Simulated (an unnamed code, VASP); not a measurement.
One calculation of Ca3B, two programs

```
Ca B
1.0
     0.00000    3.84153    3.84153
     3.84153    0.00000    3.84153
     3.84153    3.84153    0.00000
Ca B
3 1
Direct
  0.50000 0.50000 0.50000
  0.25000 0.25000 0.25000
  0.75000 0.75000 0.75000
  0.00000 0.00000 0.00000
```

Alike in both runs: task single point; functional PBEsol; k mesh 4 × 4 × 4; occupations gaussian, width 0.1 eV; no spin polarisation.

```csv
,VASP,unnamed code
version,VASP 6.6.1,unnamed code
potentials or method,"VASP PAW PBE potentials, release 64 (Ca_sv, B)","scalar-relativistic, plane waves, PAW"
plane-wave cutoff (eV),520,420
valence electrons in the cell,33,33
```

```csv
,VASP,unnamed code,unnamed code less VASP
gap on the k mesh at the Fermi level (eV),none,none,-
pressure (GPa),-3.1,-3.1,-0.02
```

A gap of «none» marks a metal or a gap that the smearing closes.

Caveats: the PAW data sets were made with another functional, which shifts forces and pressure a little (VASP).

Cost of the runs:

- unnamed code: 3.6 s of wall time on 1 thread (processor not recorded), started by `dft run input.yaml --threads 1 --pin off --max-ram 1331MiB --backend cpu --events-out ev --progress --plain --runs-dir out`.

Each time is that of a single run on a host shared with other jobs, which can slow it. A time includes anything else that the run computed. The unnamed code was a development build.
